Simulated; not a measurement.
How much do the gradients of Cu2O with phosphorus replacing O depend on the method?

Cell: a supercell of Cu2O (cuprite type, Pn-3m) built from an entry of the Crystallography Open Database (COD), with the ions relaxed around the defect (PBE).

Space group P-43m (No. 215); a = 8.5200 Å.

| site | Wyckoff | site symmetry | x | y | z |
| --- | --- | --- | --- | --- | --- |
| Cu1 | 4e | .3m | 0.1421 | 0.1421 | 0.1421 |
| Cu2 | 12i | ..m | 0.1233 | 0.1233 | 0.6283 |
| Cu4 | 12i | ..m | 0.1293 | 0.6191 | 0.6191 |
| Cu8 | 4e | .3m | 0.6251 | 0.6251 | 0.6251 |
| P | 1a | -43m | 0.0000 | 0.0000 | 0.0000 |
| O34 | 3d | -42.m | 0.0000 | 0.0000 | 0.5000 |
| O36 | 3c | -42.m | 0.0000 | 0.5000 | 0.5000 |
| O40 | 1b | -43m | 0.5000 | 0.5000 | 0.5000 |
| O41 | 4e | .3m | 0.2673 | 0.2673 | 0.2673 |
| O42 | 4e | .3m | 0.2502 | 0.2502 | 0.7498 |

One atom of each set is listed.

First run. Method: Kohn–Sham DFT, PBE, plane waves and PAW, scalar-relativistic, 420 eV cutoff, Γ-centred 2×2×2 k-points, Fermi–Dirac smearing 0.01 eV, cell charge -1.

```csv
site,V_zz (10²¹ V/m²),η
Cu1,-8.47,0.00
Cu2,-6.03,0.30
Cu4,-6.51,0.07
Cu8,-5.92,0.00
P,0.00,–
O34,-0.31,0.00
O36,0.56,0.00
O41,-2.37,0.00
O42,-0.23,0.00
```

Second run. The same atoms and settings, except that the functional is r2SCAN and the cutoff is 500 eV.

Q: What does the second run give?

A: 

```tsv
site	V_zz	η	change of V_zz
Cu1	-10.79	0.00	-2.32
Cu2	-8.58	0.23	-2.55
Cu4	-9.15	0.05	-2.64
Cu8	-8.50	0.00	-2.58
P	0.00	–	0.00
O34	-0.32	0.00	-0.01
O36	0.52	0.00	-0.04
O41	-2.36	0.00	+0.01
O42	-0.27	0.00	-0.04
```

The largest change of V_zz is on Cu4, from -6.51 to -9.15. In per cent, |V_zz| changes by +27 to +43 on Cu, -6 to 0 on O (all sites that start above 0.5). Other sites without a gradient aren't listed.

The defect repeats with the cell of 48 atoms, so it feels its images: sites between two images don't show the values beside a lone defect, and zeros or small values of η there can come from the images' arrangement. Cu carries a gradient in the pure host already, so the values there aren't the defect's effect alone. The relaxation keeps the site symmetry -43m of the start, so the impurity can't leave its site; a start off the site could end lower. A uniform background compensates the cell's charge. Semilocal functionals underestimate gradients at Cu(I) with two or three neighbours, in Cu₂O by a fifth to nearly a half.
For the first run: With a gap of 0.6 eV on this mesh, small gradients can still move by 0.1 × 10²¹ V/m² or more as the k-mesh gets denser. The cell keeps the host's lattice, and with the defect in it the PBE pressure is 7 GPa (in a charged cell this depends on the convention for the mean potential).
For the second run: With a gap of 0.8 eV on this mesh, small gradients can still move by 0.1 × 10²¹ V/m² or more as the k-mesh gets denser.

Of two timed runs behind this (inputs of 48 atoms), the shorter took 87 s of wall time and the longer 4.6 min, on 4 threads of Arm Neoverse V1 or Arm Neoverse V2. Launch command: `dft run input.yaml --threads 4 --pin off --max-ram 8192MiB --backend cpu --events-out ev --progress --plain --runs-dir out`. The machines were shared, and the program was a development build.
